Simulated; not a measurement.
LaGe5, 6 atoms in the cell. Symmetry: Immm, No. 71, orthorhombic system. The conventional cell has a = 3.990 Å, b = 6.335 Å, c = 10.036 Å, α = 90.00°, β = 90.00°, γ = 90.00°. La (site symmetry mmm) has 14 Ge at 3.17 to 3.51 Å as nearest neighbours. Ge (site symmetry mmm) has 8 Ge at 2.93 Å and 2 La at 3.17 Å as nearest neighbours. Ge (site symmetry m) is surrounded by 3 Ge at 2.50 to 2.61 Å. The cell comes from a database or a generator and needn't be the stable form of this composition.

* Program: an electronic-structure code
* Task: single point
* Functional: PBE
* Potentials or basis: built-in PAW
* Cutoff: 420 eV (not typed: the program's choice for these potentials)
* k mesh: 8 × 8 × 8
* Occupations: fermi-dirac, width 0.05 eV
* Spin: no spin polarisation

Potentials or basis: built-in PAW.

Command:

```sh
$ dft run input.yaml --threads 2 --pin off --max-ram 5120MiB --backend cpu --events-out ev --progress --plain --runs-dir out
```

Hardware: 2 threads of Arm Neoverse V1, on a shared host.

How long does it take, and how much memory?

Wall time 25 s on 2 threads of Arm Neoverse V1, on a shared host, peak memory 0.71 GiB. Counts: scf iterations 8, plane waves 2501, k points 95, bands 49.
